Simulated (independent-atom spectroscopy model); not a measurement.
**Photoelectron survey of ScTe**

Material: ScTe, density 5.783 g/cm³ (from a cell in the Crystallography Open Database). Simulated without chemical shifts from Dirac-Slater cross sections, dipole angular factors and TPP-2M paths; analyser transmission is flat. The TPP-2M gap parameter is set to 0, which shortens the paths if the solid is an insulator. Listed are full shells bound by more than 14 eV, with kinetic energy above 150 eV and area above 1 % of the strongest (a doublet is listed only if both partners pass the cuts on binding and kinetic energy, and then whole if its stronger partner passes 1 %); Auger lines and the 2s levels of N, O and F are left out, and shallow levels are bands in real solids.

Conditions: photon energy 1486.7 eV, 90° between source and analyser.

```
binding energy (eV)  assignment  relative intensity
               28.3       Sc 3p                 5.3
               40.4    Te 4d5/2                17.4
               41.9    Te 4d3/2                12.2
               51.1       Sc 3s                 3.8
              103.3       Te 4p                26.2
              169.4       Te 4s                 7.8
              398.7    Sc 2p3/2                27.5
              403.6    Sc 2p1/2                14.1
              498.0       Sc 2s                20.4
              573.0    Te 3d5/2               100.0
              583.4    Te 3d3/2                68.6
              820.8    Te 3p3/2                49.0
              870.8    Te 3p1/2                22.1
             1006.0       Te 3s                14.5
```
